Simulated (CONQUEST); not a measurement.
The system is BP.

```
P B
1.0
     3.20885    0.00000    0.00000
     0.00000    3.20885    0.00000
     0.00000    0.00000    4.53800
P B
2 2
Direct
  0.49849 0.99955 0.75510
  0.99849 0.49955 0.25510
  0.49720 0.49063 0.49967
  0.99720 0.99063 0.99967
```

The cell isn't the ideal one: atoms moved at random, drawn with an rms of 0.05 Å.

Base run:

```yaml
Program: CONQUEST 1.3
Functional: PBE
Potentials_or_basis: PseudoDojo NC PBE, DZ, grid cutoff 120 Ha
k_mesh: 8 × 8 × 6
Occupations: fermi-dirac, width 0.05 eV
Spin: no spin polarisation
```

Its results: band gap on the k mesh 1.61 eV; pressure 12.6 GPa; largest force 0.702 eV/Å.

Problem. After a change of settings the same cell gave: band gap on the k mesh 0.92 eV; pressure 3.8 GPa; largest force 0.692 eV/Å. Which change was it?
A. potentials or basis from PseudoDojo NC PBE, DZ, grid cutoff 120 Ha to PseudoDojo NC PBE, DZP, multi-site functions of range 6.5 bohr, grid cutoff 120 Ha
B. potentials or basis from PseudoDojo NC PBE, DZ, grid cutoff 120 Ha to PseudoDojo NC PBE, SZP, grid cutoff 120 Ha
C. potentials or basis from PseudoDojo NC PBE, DZ, grid cutoff 120 Ha to PseudoDojo NC PBE, DZP, multi-site functions of range 10 bohr, grid cutoff 120 Ha
D. potentials or basis from PseudoDojo NC PBE, DZ, grid cutoff 120 Ha to PseudoDojo NC PBE, DZP, multi-site functions of range 3 bohr, grid cutoff 120 Ha

Solution. C.

Caveats: the basis of atomic orbitals isn't converged, which shifts pressures, moduli and gaps; the atomic basis is small (some runs); multi-site functions contract the basis, which raises the energy a little and makes forces and stress less exact (some runs).

Cost: 10 timed runs behind this (PBE single point) took 12 s to 2.1 min of wall time each (median 39 s), on one thread of various AMD EPYC and Intel Xeon processors. Launch command: `Conquest`. The hosts were shared with other jobs.
